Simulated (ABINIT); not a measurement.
A run of ABINIT 10.8.3 (patched build):

File run.abi:

```
# Datasets: ground state, then fixed potential
ndtset 2

# Pseudopotentials
pp_dirpath "./"
pseudos "As.LDA_PW-JTH_sp.xml, Al.LDA_PW-JTH.xml"

# Structure
acell 4.0027900669 4.0027900669 4.0027900669 Angstrom
rprim
     0.0000000000     0.7071067812     0.7071067812
     0.7071067812     0.0000000000     0.7071067812
     0.7071067812     0.7071067812     0.0000000000
ntypat 2
znucl 33 13
natom 2
typat 1 2
xcart
     4.2456000000     4.2456000000     4.2456000000
     0.0000000000     0.0000000000     0.0000000000 Angstrom

# Plane-wave basis
ecut 20.0
pawecutdg 40.0

# Exchange and correlation
ixc 1

# Bands and occupations
occopt 3
tsmear 0.05 eV

# SCF cycle
nstep 100

# Output
iomode 3
prtwf 0
prteig 0
prtebands 0
prtden1 1

# Dataset 1
kptopt1 1
ngkpt1 8 8 8
nshiftk1 1
shiftk1 0.0 0.0 0.0
nband1 8
tolvrs1 1.0e-9

# Dataset 2: bands along G-X-W-K-G-L-U-W-L-K
iscf2 -2
getden2 1
nband2 12
nbdbuf2 2
tolwfr2 1.0e-12
kptopt2 -9
ndivsm2 6
prteig2 1
prtvol2 -3
kptbounds2
     0.0000000000     0.0000000000     0.0000000000
     0.5000000000     0.0000000000     0.5000000000
     0.5000000000     0.2500000000     0.7500000000
     0.3750000000     0.3750000000     0.7500000000
     0.0000000000     0.0000000000     0.0000000000
     0.5000000000     0.5000000000     0.5000000000
     0.6250000000     0.2500000000     0.6250000000
     0.5000000000     0.2500000000     0.7500000000
     0.5000000000     0.5000000000     0.5000000000
     0.3750000000     0.3750000000     0.7500000000
```

Potentials or basis: JTH PAW LDA v2.0 sp.

Run with:

```bash
$ abinit run.abi > log 2>&1
```

Hardware: 1 thread of Arm Neoverse V1, on a shared host.

Task: Estimate the wall time of this run.

Result: Run time: 27 s on 1 thread of Arm Neoverse V1 (shared host), peak memory 0.11 GiB. Counts: scf iterations 10, k points 29, bands 8, plane waves 1325.
